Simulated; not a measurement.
# How much does the functional matter for the cell of La₃Te₄?

The starting cell is an entry of the Crystallography Open Database (1965):

```yaml
crystal:
  lattice:
    - [-4.80950, 4.80950, 4.80950]
    - [4.80950, -4.80950, 4.80950]
    - [4.80950, 4.80950, -4.80950]
  atoms:
    - { symbol: La, position: [0.25000, 0.62500, 0.37500] }
    - { symbol: La, position: [0.37500, 0.25000, 0.62500] }
    - { symbol: La, position: [0.75000, 0.87500, 0.12500] }
    - { symbol: La, position: [0.12500, 0.75000, 0.87500] }
    - { symbol: La, position: [0.62500, 0.37500, 0.25000] }
    - { symbol: La, position: [0.87500, 0.12500, 0.75000] }
    - { symbol: Te, position: [0.16600, 0.16600, 0.16600] }
    - { symbol: Te, position: [0.83400, 0.50000, 0.00000] }
    - { symbol: Te, position: [0.50000, 0.00000, 0.33400] }
    - { symbol: Te, position: [0.00000, 0.83400, 0.50000] }
    - { symbol: Te, position: [0.33400, 0.50000, 0.00000] }
    - { symbol: Te, position: [0.66600, 0.66600, 0.66600] }
    - { symbol: Te, position: [0.00000, 0.33400, 0.50000] }
    - { symbol: Te, position: [0.50000, 0.00000, 0.83400] }
```

Atoms and cell were relaxed at zero pressure with plane-wave PAW DFT (one set of PAW datasets, made under PBE, for all functionals; 420 eV, r2SCAN 500 eV; 5×5×5 Γ-centred mesh, fermi-dirac occupations of width 0.100 eV; no spin polarisation, no spin-orbit coupling, no dispersion correction), keeping the symmetry (I-43d, No. 220).

Question: Which functional gives the smallest cell, and how wide is the spread?

Answer: The relaxed conventional cells:

```json
{"functional": "LDA", "a (Å)": "9.455", "volume (Å³/atom)": "30.19", "formation energy (eV/atom)": "-1.638"}
{"functional": "PBEsol", "a (Å)": "9.528", "volume (Å³/atom)": "30.90", "formation energy (eV/atom)": "-1.623"}
{"functional": "PBE", "a (Å)": "9.695", "volume (Å³/atom)": "32.54", "formation energy (eV/atom)": "-1.604"}
{"functional": "r2SCAN", "a (Å)": "9.726", "volume (Å³/atom)": "32.86", "formation energy (eV/atom)": "-1.858"}
{"functional": "the entry", "a (Å)": "9.619", "volume (Å³/atom)": "31.79", "formation energy (eV/atom)": "–"}
```

LDA gives the smallest volume and r2SCAN the largest, 8.8 % more. Against the entry's volume: LDA -5.0 %, PBEsol -2.8 %, PBE +2.4 %, r2SCAN +3.4 %; PBE and PBEsol come about as near. The formation energies span 0.25 eV an atom, lowest under r2SCAN.

Caveats: each relaxation keeps the start's symmetry, so a distorted cell may lie lower; computed cells are at 0 K with fixed nuclei, while the entry holds thermal expansion, often some tenths of a per cent in volume and more in soft crystals; no spin-orbit coupling, which moves formation energies of heavy elements; formation energies are at zero smearing against the elements' usual phases under the same functional, gases as free molecules, uncorrected.

Time and hardware: 5 timed runs behind this (inputs of 14 atoms) took 1.8 to 2.8 min of wall time each (median 2 min), on 4 threads of Intel Xeon Platinum 8488C (Sapphire Rapids). Launch command: `dft run input.yaml --threads 4 --pin off --max-ram 10240MiB --backend cpu --events-out ev --progress --plain --runs-dir out`. The hosts were shared, and the program was a development build.
